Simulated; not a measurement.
Two states of FeBiO3

```
CELL_PARAMETERS angstrom
5.56591 3.21348 9.20878
-2.78296 1.60674 4.60439
0.00000 -3.21348 4.60439
ATOMIC_POSITIONS crystal
Bi 0.00000 0.00000 0.00000
Bi 0.50000 0.00000 0.00000
Bi 0.25000 0.50000 0.50000
Bi 0.75000 0.50000 0.50000
Fe 0.11060 0.22120 0.22120
Fe 0.61060 0.22120 0.22120
Fe 0.36060 0.72120 0.72120
Fe 0.86060 0.72120 0.72120
O 0.19865 0.52330 0.94230
O 0.69865 0.52330 0.94230
O 0.47115 0.39730 0.52330
O 0.97115 0.39730 0.52330
O 0.26165 0.94230 0.39730
O 0.76165 0.94230 0.39730
O 0.22115 0.02330 0.89730
O 0.72115 0.02330 0.89730
O 0.01165 0.89730 0.44230
O 0.51165 0.89730 0.44230
O 0.44865 0.44230 0.02330
O 0.94865 0.44230 0.02330
```

Level: PBE, with U = 6.58 eV and J = 0.89 eV on Fe d (all-electron-ortho-atomic projectors); 420 eV; 2×4×4 (shifted by 0.5, 0, 0 steps) mesh; cold occupations (width 0.0771 eV); the program, fixed geometry.

State A: Fe5 up, Fe6 down, Fe7 up, Fe8 down (collinear spin). State B: Fe5 up, Fe6 up, Fe7 down, Fe8 down (collinear spin).

Compare the two self-consistent states.

State B is lower by 21.4 meV an atom at zero smearing.

```tsv
state	free energy (meV/atom)	largest moment in a small sphere (μB)	net moment (μB/cell)	gap on mesh (eV)	pressure (GPa)	largest force (eV/Å)
A	21.4	3.87	0.00	2.53	8.3	0.67
B	0.0	3.83	0.00	2.66	7.7	0.61
```

Origin: a database entry at a rescaled volume. Caveats: an odd or shifted mesh can miss the band edges, so this level's true gap may be smaller; no spin-orbit coupling, which can shift this gap by tenths of an eV; gaps of Fe, Co and Ni magnets come out low on these datasets.

Time and hardware: of two timed runs behind this (inputs of 20 atoms), the shorter took 49 s of wall time and the longer 50 s, on 4 threads (processor not recorded). The program was a development build.
